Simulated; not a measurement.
The system is TiS2.

```
CELL_PARAMETERS angstrom
3.41200 0.00000 0.00000
-1.70600 2.95488 0.00000
0.00000 0.00000 5.69500
ATOMIC_POSITIONS crystal
Ti 0.00000 0.00000 0.00000
S 0.66667 0.33333 0.75000
S 0.33333 0.66667 0.25000
```

Program: an electronic-structure code. Alike in all runs: task band structure; potentials or basis built-in PAW; no spin polarisation; cell as given; k mesh 9 × 9 × 5; cutoff (eV) 420; smearing fermi-dirac 0.05 eV.

Question: Order these runs on this cell by their pressure, lowest first.
A. level PBEsol
B. level PBE
C. level LDA

Answer: C (-6.3 GPa), A (-3.6 GPa), B (0.4 GPa).

Caveats: the PAW data sets come from PBE, with cores solved anew for the run's functional, which leaves a small shift of forces and pressure (some runs).

Cost: 3 timed runs behind this (inputs of 3 atoms) took 2.5 to 2.7 s of wall time each, on 2 threads of Intel Xeon Platinum 8259CL (Skylake/Cascade Lake). The hosts were shared, so the times are rough. The program was a development build.
